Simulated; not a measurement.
Space group Cmc2_1 (No. 36). a = 9.834 Å, b = 5.655 Å, c = 5.249 Å, α = 90.00°, β = 90.00°, γ = 90.00°
| atom | site | symmetry | x | y | z |
| --- | --- | --- | --- | --- | --- |
| Al | 8b | 1 | 0.6716 | 0.6632 | 0.4917 |
| In | 4a | m.. | 0.0000 | 0.6779 | 0.4870 |
| N | 8b | 1 | 0.6852 | 0.6485 | 0.8557 |
| N | 4a | m.. | 0.0000 | 0.7017 | 0.9061 |

Equation of state of this Al$_{2}$InN$_{3}$ structure (not necessarily the ground state), with shape and atoms relaxed at each volume where symmetry leaves them free. The calculation used an electronic-structure code, DFT PBE, scalar-relativistic, plane waves, PAW.

Settings: cutoff 420 eV, Γ-centred mesh 6×6×6 on the computed 12-atom cell, Gaussian smearing of 0.02 eV; no spin polarisation.

| V (Å³/atom) | E − E(largest V) (meV/atom) | P (GPa) | gap on mesh (eV) |
| --- | --- | --- | --- |
| 10.705 | 59.97 | 27.87 | 2.87 |
| 11.070 | 6.60 | 19.22 | 2.69 |
| 11.435 | -28.52 | 11.80 | 2.50 |
| 11.800 | -47.99 | 5.45 | 2.33 |
| 12.165 | -54.05 | 0.00 | 2.16 |
| 12.530 | -48.61 | -4.66 | 2.00 |
| 12.894 | -33.29 | -8.67 | 1.84 |
| 13.381 | 0.00 | -13.11 | 1.64 |

Fit a third-order Birch–Murnaghan equation to E(V).

V0 = 12.17 Å³/atom, B0 = 168 GPa, B0' = 4.1.

Wall-clock times with 12 atoms in the input, where recorded: PBE cell relaxation, 65 s on 4 threads of Arm Neoverse V2; PBE fixed-volume relaxation (7 runs), 55 to 76 s each on 2 threads of Intel Xeon Platinum 8488C (Sapphire Rapids). This isn't a like-for-like benchmark. The hosts were shared, so the times are rough. The program was a development build.
